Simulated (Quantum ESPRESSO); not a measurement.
# SmAg (Pm-3m) in Quantum ESPRESSO: single point with PBE

Aim: the single point of SmAg with PBE.

Program: Quantum ESPRESSO 7.5. These are calculated values, not measurements. Logs are shortened: lines on timing, memory, paths and dates and some standing lists are left out, and cuts for length are marked.

### Step 1. The structure

The structure is cubic, space group Pm-3m (No. 221). Conventional cell: a = 3.673 Å, b = 3.673 Å, c = 3.673 Å, α = 90.00°, β = 90.00°, γ = 90.00°. Around Sm (site symmetry m-3m) lie 8 Ag at 3.18 Å. Around Ag (site symmetry m-3m) lie 8 Sm at 3.18 Å.

### Step 2. Single point, PBE, collinear spin, ferromagnetic start

File pw.in:

```
&CONTROL
  calculation = 'scf'
  prefix = 'pwscf'
  outdir = './tmp'
  pseudo_dir = './pseudo'
  tprnfor = .true.
  tstress = .true.
  disk_io = 'nowf'
/
&SYSTEM
  ibrav = 0
  nat = 2
  ntyp = 2
  ecutwfc = 60
  ecutrho = 440
  nbnd = 28
  occupations = 'smearing'
  smearing = 'fd'
  degauss = 0.00367493
  nspin = 2
  starting_magnetization(1) = 0.4062
  starting_magnetization(2) = 0
/
&ELECTRONS
  conv_thr = 4d-10
  electron_maxstep = 120
  mixing_beta = 0.3
/
ATOMIC_SPECIES
Sm   150.3600 Sm.paw.z_16.atompaw.wentzcovitch.v1.2.upf
Ag   107.8682 Ag_ONCV_PBE-1.0.oncvpsp.upf
CELL_PARAMETERS angstrom
   3.6730000000    0.0000000000    0.0000000000
   0.0000000000    3.6730000000    0.0000000000
   0.0000000000    0.0000000000    3.6730000000
ATOMIC_POSITIONS crystal
Sm     0.5000000000    0.5000000000    0.5000000000
Ag     0.0000000000    0.0000000000    0.0000000000
K_POINTS automatic
7 7 7 0 0 0
```

Potentials or basis: SSSP 1.3 efficiency PBE.

On the command line:

```sh
$ OMP_NUM_THREADS=1 pw.x -in pw.in > pw.out
```

pw.out:

```text
This program is part of the open-source Quantum ESPRESSO suite
     for quantum simulation of materials; please cite
         "P. Giannozzi et al., J. Phys.:Condens. Matter 21 395502 (2009);
         "P. Giannozzi et al., J. Phys.:Condens. Matter 29 465901 (2017);
         "P. Giannozzi et al., J. Chem. Phys. 152 154105 (2020);
     in publications or presentations arising from this work. More details at

     file Sm.paw.z_16.atompaw.wentzcovitch.v1.2.upf: wavefunction(s)  6S 0P 5D 0D 4F 0F renormalized
     Message from routine setup:
     using ibrav=0 with symmetry is DISCOURAGED, use correct ibrav instead

     G-vector sticks info
     --------------------
     sticks:   dense  smooth     PW     G-vecs:    dense   smooth      PW
     Sum        1685     925    277                52035    20863    3407

     Using Slab Decomposition

     bravais-lattice index     =            0
     lattice parameter (alat)  =       6.9410  a.u.
     unit-cell volume          =     334.3947 (a.u.)^3
     number of atoms/cell      =            2
     number of atomic types    =            2
     number of electrons       =        35.00
     number of Kohn-Sham states=           28
     kinetic-energy cutoff     =      60.0000  Ry
     charge density cutoff     =     440.0000  Ry
     scf convergence threshold =      4.0E-10
     mixing beta               =       0.3000
     number of iterations used =            8  plain     mixing
     Exchange-correlation= PBE
                           (   1   4   3   4   0   0   0)

     celldm(1)=   6.940964  celldm(2)=   0.000000  celldm(3)=   0.000000
     celldm(4)=   0.000000  celldm(5)=   0.000000  celldm(6)=   0.000000

     crystal axes: (cart. coord. in units of alat)
               a(1) = (   1.000000   0.000000   0.000000 )
               a(2) = (   0.000000   1.000000   0.000000 )
               a(3) = (   0.000000   0.000000   1.000000 )

     reciprocal axes: (cart. coord. in units 2 pi/alat)
               b(1) = (  1.000000  0.000000  0.000000 )
               b(2) = (  0.000000  1.000000  0.000000 )
               b(3) = (  0.000000  0.000000  1.000000 )

     PseudoPot. # 1 for Sm read from file:
     Sm.paw.z_16.atompaw.wentzcovitch.v1.2.upf
     Pseudo is Projector augmented-wave + core cor, Zval = 16.0
     Generated using ATOMPAW code
     Shape of augmentation charge: BESSEL
     Using radial grid of 1107 points,  8 beta functions with:
                l(1) =   0
                l(2) =   0
                l(3) =   1
                l(4) =   1
                l(5) =   2
                l(6) =   2
                l(7) =   3
                l(8) =   3
     Q(r) pseudized with 0 coefficients

     PseudoPot. # 2 for Ag read from file:
     Ag_ONCV_PBE-1.0.oncvpsp.upf
     Pseudo is Norm-conserving, Zval = 19.0
     Generated using ONCVPSP code by D. R. Hamann
     Using radial grid of 1398 points,  6 beta functions with:
                l(1) =   0
                l(2) =   0
                l(3) =   1
                l(4) =   1
                l(5) =   2
                l(6) =   2

     atomic species   valence    mass     pseudopotential
     Sm               16.00   150.36000     Sm( 1.00)
     Ag               19.00   107.86820     Ag( 1.00)

     Starting magnetic structure
     atomic species   magnetization
     Sm              0.406
     Ag              0.000

     48 Sym. Ops., with inversion, found

   Cartesian axes

     site n.     atom                  positions (alat units)
         1        Sm     tau(   1) = (   0.5000000   0.5000000   0.5000000  )
         2        Ag     tau(   2) = (   0.0000000   0.0000000   0.0000000  )

     number of k points=    20  Fermi-Dirac smearing, width (Ry)=  0.0037
                       cart. coord. in units 2pi/alat
        k(    1) = (   0.0000000   0.0000000   0.0000000), wk =   0.0029155
        k(    2) = (   0.0000000   0.0000000   0.1428571), wk =   0.0174927
        k(    3) = (   0.0000000   0.0000000   0.2857143), wk =   0.0174927
        k(    4) = (   0.0000000   0.0000000   0.4285714), wk =   0.0174927
        k(    5) = (   0.0000000   0.1428571   0.1428571), wk =   0.0349854
        k(    6) = (   0.0000000   0.1428571   0.2857143), wk =   0.0699708
[... 12 lines left out ...]
        k(   19) = (   0.2857143   0.4285714   0.4285714), wk =   0.0699708
        k(   20) = (   0.4285714   0.4285714   0.4285714), wk =   0.0233236

     Dense  grid:    52035 G-vectors     FFT dimensions: (  48,  48,  48)

     Smooth grid:    20863 G-vectors     FFT dimensions: (  36,  36,  36)

     Generating pointlists ...
     new r_m :   0.3572 (alat units)  2.4796 (a.u.) for type    1
     new r_m :   0.3572 (alat units)  2.4796 (a.u.) for type    2

     Initial potential from superposition of free atoms

     starting charge      34.9941, renormalised to      35.0000
     Starting wfcs are   42 randomized atomic wfcs

     Self-consistent Calculation

     iteration #  1     ecut=    60.00 Ry     beta= 0.30
     Davidson diagonalization with overlap
     ethr =  1.00E-02,  avg # of iterations =  5.4

     total energy              =    -890.95035596 Ry
     estimated scf accuracy    <       1.61617247 Ry

     total magnetization       =     7.14 Bohr mag/cell
     absolute magnetization    =     7.23 Bohr mag/cell

     iteration #  2     ecut=    60.00 Ry     beta= 0.30
     Davidson diagonalization with overlap
     ethr =  4.62E-03,  avg # of iterations =  2.7

     total energy              =    -890.42498272 Ry
     estimated scf accuracy    <      14.92908558 Ry

     total magnetization       =     1.09 Bohr mag/cell
     absolute magnetization    =     1.13 Bohr mag/cell

     iteration #  3     ecut=    60.00 Ry     beta= 0.30
     Davidson diagonalization with overlap
     ethr =  4.62E-03,  avg # of iterations =  2.1

     total energy              =    -891.61947535 Ry
     estimated scf accuracy    <       0.53993083 Ry

     total magnetization       =     6.95 Bohr mag/cell
     absolute magnetization    =     7.00 Bohr mag/cell
[... 175 lines left out ...]
     total energy              =    -891.68214111 Ry
     estimated scf accuracy    <          1.4E-09 Ry

     total magnetization       =     5.87 Bohr mag/cell
     absolute magnetization    =     5.88 Bohr mag/cell

     iteration # 22     ecut=    60.00 Ry     beta= 0.30
     Davidson diagonalization with overlap
     ethr =  3.87E-12,  avg # of iterations =  1.0

     total energy              =    -891.68214111 Ry
     estimated scf accuracy    <          5.0E-10 Ry

     total magnetization       =     5.87 Bohr mag/cell
     absolute magnetization    =     5.88 Bohr mag/cell

     iteration # 23     ecut=    60.00 Ry     beta= 0.30
     Davidson diagonalization with overlap
     ethr =  1.44E-12,  avg # of iterations =  1.1

     Magnetic moment per site  (integrated on atomic sphere of radius R)
     atom   1 (R=0.357)  charge= 13.9145  magn=  5.6268
     atom   2 (R=0.357)  charge= 18.3155  magn=  0.0271

     End of self-consistent calculation

 ------ SPIN UP ------------

          k = 0.0000 0.0000 0.0000 (  2601 PWs)   bands (ev):

   -78.0982 -41.5370 -41.5370 -41.5370 -25.7645  -5.1605  -5.1605  -5.1605
     8.5399   9.0061   9.0061   9.7438   9.7438   9.7438  13.9574  14.0306
    14.0306  14.0306  14.3271  14.3271  14.3271  15.1167  15.1167  19.5176
    19.5176  19.5176  20.8581  20.8581

          k = 0.0000 0.0000 0.1429 (  2629 PWs)   bands (ev):

   -78.0982 -41.5377 -41.5370 -41.5370 -25.7587  -5.2619  -5.1536  -5.1536
     8.8733   9.0507   9.1321   9.7282   9.7282   9.7540  13.9664  13.9893
    14.0490  14.0490  14.3281  14.3431  14.3431  15.0609  15.1546  18.3524
    18.3524  19.4709  19.9912  22.2367

          k = 0.0000 0.0000 0.2857 (  2633 PWs)   bands (ev):

   -78.0982 -41.5393 -41.5368 -41.5368 -25.7458  -5.4807  -5.1380  -5.1380
     9.1547   9.3693   9.6957   9.6957   9.7771   9.8385  13.8764  13.9873
    14.1000  14.1000  14.3328  14.3812  14.3812  14.6446  14.9262  17.0931
    17.0931  19.3655  19.5695  24.1763

          k = 0.0000 0.0000 0.4286 (  2633 PWs)   bands (ev):

   -78.0981 -41.5406 -41.5368 -41.5368 -25.7353  -5.6482  -5.1253  -5.1253
     9.2425   9.5778   9.6724   9.6724   9.7957  11.1944  12.9265  14.0048
    14.0767  14.1556  14.1556  14.3409  14.4178  14.4178  14.8065  16.3704
    16.3704  19.2803  20.5534  24.2758

          k = 0.0000 0.1429 0.1429 (  2628 PWs)   bands (ev):
[... 90 lines left out ...]
          k = 0.2857 0.2857 0.4286 (  2614 PWs)   bands (ev):

   -78.0980 -41.5402 -41.5388 -41.5388 -25.7009  -5.5562  -5.3831  -5.3812
     9.3010   9.4883   9.5481   9.6780   9.9020  12.0173  13.7486  13.8894
    14.0056  14.0432  14.0462  14.0819  14.4339  14.6362  14.7396  17.3533
    17.8852  18.8805  20.4709  21.8433

          k = 0.2857 0.4286 0.4286 (  2621 PWs)   bands (ev):

   -78.0980 -41.5401 -41.5401 -41.5387 -25.6912  -5.5355  -5.5334  -5.3650
     9.3333   9.4840   9.5012   9.7322  10.0787  12.2903  13.6827  13.7302
    13.8315  14.0212  14.0382  14.0467  14.4525  14.5666  14.5949  17.6668
    18.8872  19.4684  19.7875  21.7888

          k = 0.4286 0.4286 0.4286 (  2590 PWs)   bands (ev):

   -78.0979 -41.5400 -41.5400 -41.5400 -25.6815  -5.5179  -5.5173  -5.5173
     9.4484   9.5222   9.5222  10.0747  10.0747  12.6495  13.2650  13.2650
    13.7131  14.0219  14.0219  14.0251  14.4508  14.4810  14.4810  17.5479
    19.7762  19.7762  20.4388  22.6443

 ------ SPIN DOWN ----------

          k = 0.0000 0.0000 0.0000 (  2601 PWs)   bands (ev):

   -78.0961 -41.5340 -41.5340 -41.5340 -23.2219  -3.2291  -3.2291  -3.2291
     8.8878   9.0716   9.0716   9.7539   9.7539   9.7539  15.8880  15.8880
    17.7212  17.7212  17.7212  17.9042  17.9042  17.9042  18.2363  20.5505
    20.5505  20.5505  21.5759  21.5759

          k = 0.0000 0.0000 0.1429 (  2629 PWs)   bands (ev):

   -78.0961 -41.5347 -41.5339 -41.5339 -23.2149  -3.3526  -3.2209  -3.2209
     9.1111   9.1820   9.2468   9.7425   9.7425   9.7654  15.8463  15.8828
    17.7086  17.7303  17.7303  17.7559  17.8483  17.8483  18.2414  19.4228
    19.4228  20.5061  20.8941  22.9823

          k = 0.0000 0.0000 0.2857 (  2633 PWs)   bands (ev):

   -78.0961 -41.5363 -41.5338 -41.5338 -23.1990  -3.6166  -3.2025  -3.2025
     9.2029   9.4485   9.7192   9.7192   9.7914  10.2054  15.0830  15.7461
    17.4590  17.4590  17.6800  17.7442  17.8254  17.8254  18.2538  18.5664
    18.5664  20.4053  20.7081  24.8569

          k = 0.0000 0.0000 0.4286 (  2633 PWs)   bands (ev):

   -78.0960 -41.5376 -41.5337 -41.5337 -23.1863  -3.8163  -3.1876  -3.1876
     9.2796   9.6517   9.7031   9.7031   9.8125  11.6144  13.3950  15.6589
    17.0217  17.0217  17.6570  17.8608  17.8608  17.9548  18.2647  18.3529
    18.3529  20.3235  21.6659  24.7646

          k = 0.0000 0.1429 0.1429 (  2628 PWs)   bands (ev):
[... 90 lines left out ...]
          k = 0.2857 0.2857 0.4286 (  2614 PWs)   bands (ev):

   -78.0959 -41.5372 -41.5358 -41.5358 -23.1444  -3.6969  -3.4912  -3.4892
     9.3545   9.5296   9.5973   9.7133   9.9364  12.3722  14.4130  14.8003
    17.5284  17.6013  17.8717  17.9112  17.9488  17.9884  18.0490  18.8497
    19.0819  19.8602  21.2098  22.9004

          k = 0.2857 0.4286 0.4286 (  2621 PWs)   bands (ev):

   -78.0959 -41.5371 -41.5371 -41.5357 -23.1327  -3.6706  -3.6677  -3.4690
     9.3924   9.5309   9.5524   9.7729  10.0958  12.6517  14.2414  14.3331
    17.2911  17.7588  17.9296  17.9440  17.9846  18.0091  18.0228  19.0073
    19.9426  20.5081  20.6883  22.8522

          k = 0.4286 0.4286 0.4286 (  2590 PWs)   bands (ev):

   -78.0958 -41.5370 -41.5370 -41.5370 -23.1209  -3.6488  -3.6482  -3.6482
     9.5047   9.5776   9.5776  10.0923  10.0923  13.0857  13.7273  13.7273
    16.3767  17.9486  17.9635  17.9635  18.0292  18.0292  18.0364  19.3325
    20.8862  20.8862  21.3152  23.6577

     the Fermi energy is    14.4189 ev

!    total energy              =    -891.68214111 Ry
     estimated scf accuracy    <          1.9E-11 Ry
     smearing contrib. (-TS)   =      -0.00522033 Ry
     internal energy E=F+TS    =    -891.67692078 Ry

     The total energy is F=E-TS. E is the sum of the following terms:
     one-electron contribution =    -192.26062344 Ry
     hartree contribution      =     117.86715151 Ry
     xc contribution           =     -45.92812811 Ry
     ewald contribution        =    -322.46091417 Ry
     one-center paw contrib.   =    -448.89440657 Ry

     total magnetization       =     5.87 Bohr mag/cell
     absolute magnetization    =     5.88 Bohr mag/cell

     convergence has been achieved in  23 iterations

     Forces acting on atoms (cartesian axes, Ry/au):

     atom    1 type  1   force =     0.00000000    0.00000000    0.00000000
     atom    2 type  2   force =     0.00000000    0.00000000    0.00000000

     Total force =     0.000000     Total SCF correction =     0.000000

     Computing stress (Cartesian axis) and pressure

          total   stress  (Ry/bohr**3)                   (kbar)     P=       43.23
   0.00029389   0.00000000   0.00000000           43.23        0.00        0.00
   0.00000000   0.00029389   0.00000000            0.00       43.23        0.00
   0.00000000   0.00000000   0.00029389            0.00        0.00       43.23

=------------------------------------------------------------------------------=
   JOB DONE.
=------------------------------------------------------------------------------=
```

Run time: 2.4 min. Hardware: 1 thread of Arm Neoverse V2, shared host; peak memory 0.58 GiB.

Results:

| Item | Value |
| --- | --- |
| Free energy | -12131.9536 eV |
| Pressure | 4.3 GPa |
| Band gap on the k mesh | none (metal or under the smearing width) |
| Net moment | 5.87 μB per cell |
| Absolute moment | 5.88 μB per cell |
| Site moments | Sm +5.63; Ag +0.03 μB |
| Valence electrons inside the program's atomic spheres | Sm 13.91; Ag 18.32 |

Caveat: the magnetic or orbital state may not be the lowest; spin-orbit coupling is left out, which moves the levels of the heavy elements; without U or exact exchange the f levels are misplaced, which can close gaps and shift moments and volumes. The state reached can hang on the start; a lower one may exist.
